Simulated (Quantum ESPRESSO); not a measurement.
# TiS3 under changes of volume

One of the cells (18.118 Å³/atom); the others are scaled copies at fixed shape and fractional positions:

```xyz
8
Lattice="4.9476 0.0000 0.0000 0.0000 3.3787 0.0000 -1.1595 0.0000 8.6707" Properties=species:S:1:pos:R:3 pbc="T T T"
Ti    2.5422    2.5340    7.3614
Ti    1.2459    0.8447    1.3093
S     0.1735    2.5340    2.8353
S     3.6146    0.8447    5.8354
S     0.0870    2.5340    8.2250
S     3.7011    0.8447    0.4457
S     2.2896    2.5340    2.8058
S     1.4985    0.8447    5.8649
```

- Program: Quantum ESPRESSO 7.5
- Functional: PBEsol
- Potentials or basis: GBRV 1.5 PBEsol
- Cutoff: 612 eV
- Density cutoff: 4898 eV
- k mesh: 5 × 7 × 3
- Occupations: fermi-dirac, width 0.05 eV
- Spin: no spin polarisation

```tsv
volume (Å³/atom)	energy over the lowest point (meV/atom)	pressure (GPa)	gap on the mesh (eV)
17.031	6.88	3.9	0.15
17.393	0.76	1.5	0.18
17.756	0.00	-0.8	0.21
18.118	4.06	-2.8	0.23
18.480	?	?	?
18.843	24.73	-6.2	0.28
19.205	40.51	-7.7	0.31
```

Question: What does the run at 18.480 Å³/atom give?

Answer: Energy over the lowest point 12.44 meV/atom; pressure -4.6 GPa; gap on the mesh 0.26 eV.

Worked out: A Birch-Murnaghan fit of order 3 (a polynomial in V^(-2/3)) to the other rows has its minimum at 17.63 Å³/atom with B0 = V·E''(V) = 107 GPa and B' = 4.2 at fixed shape and positions, which overstates the stiffness. It gives 12.43 meV/atom at 18.480 Å³/atom, against the run's 12.44, and -dE/dV = -4.6 GPa, against -4.6. A straight line through the other rows of the gap, of slope 1.3 eV per unit of ln V, gives 0.26 eV, against the run's 0.26.

Energies are extrapolated to zero smearing.

Caveats: an odd mesh through Γ misses points on the zone boundary, where band edges often lie; this functional lacks dispersion, which binds the layers, so the pressure and a relaxed spacing across them are unreliable.

Cost: 7 timed runs behind this (PBEsol single point; inputs of 8 atoms) took 69 to 86 s of wall time each (median 73 s), on 2 MPI ranks of Intel Xeon 6975P-C (Granite Rapids). Launch command: `OMP_NUM_THREADS=1 mpirun -n 2 pw.x -nk 2 -in pw.in > pw.out`. The hosts were shared with other jobs, which can slow a run.
